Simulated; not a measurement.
## ThPb3

```
Th Pb
1.0
     4.85500    0.00000    0.00000
     0.00000    4.85500    0.00000
     0.00000    0.00000    4.85500
Th Pb
1 3
Direct
  0.00000 0.00000 0.00000
  0.00000 0.50000 0.50000
  0.50000 0.00000 0.50000
  0.50000 0.50000 0.00000
```

Atom numbers follow the list: Th1, Pb2, Pb3, Pb4.

The conventional cell has a = 4.855 Å, b = 4.855 Å, c = 4.855 Å, α = 90.00°, β = 90.00°, γ = 90.00°. Th (atom 1) is surrounded by 12 Pb at 3.43 Å. Pb (atom 2) has 4 Th at 3.43 Å and 8 Pb at 3.43 Å as nearest neighbours.

The cell is COD entry 2310897, as deposited and not checked against the literature; nothing was relaxed.

Spin–orbit coupling is left out, though it moves levels of the heavy atoms by tenths of an eV or more.

Methods: DFT, PBE, all-electron LAPW, scalar-relativistic; DFT, PBE, PAW with the program's default frozen-core files, scalar-relativistic.

For LAPW: a Γ-centred 9×9×9 k mesh, Fermi–Dirac smearing of 0.08 eV, basis error target 1 meV/atom, no spin polarisation. PAW takes a cutoff of 420 eV at this cell. The runs share mesh, smearing and spin set-up. Values come from LAPW unless marked.

| Property | Result |
| --- | --- |
| Band gap | none: bands cross the Fermi level, a metal |
| Pressure at this cell | 27.2 kbar |
| Volume per atom | 193.1 bohr³ |

Task: Density of states at the Fermi level (0.2 eV bin): what does the calculation give?

Result: 3.33 states/eV per cell.

Task: Bader charges (from the PAW run): what does the calculation give?

Result: Th1 +1.36, Pb2 -0.45 e.

Task: Löwdin charges (with 0.07 e of the cell spilling out of the atomic basis, so their sizes and signs hang on that basis): what does the calculation give?

Result: Th1 0.21, Pb2 -0.05 e.

Of two timed runs behind this (inputs of 4 atoms), the shorter needed 38 s of wall time and the longer 1.8 min, on one thread (processor not recorded). The program was a development build.
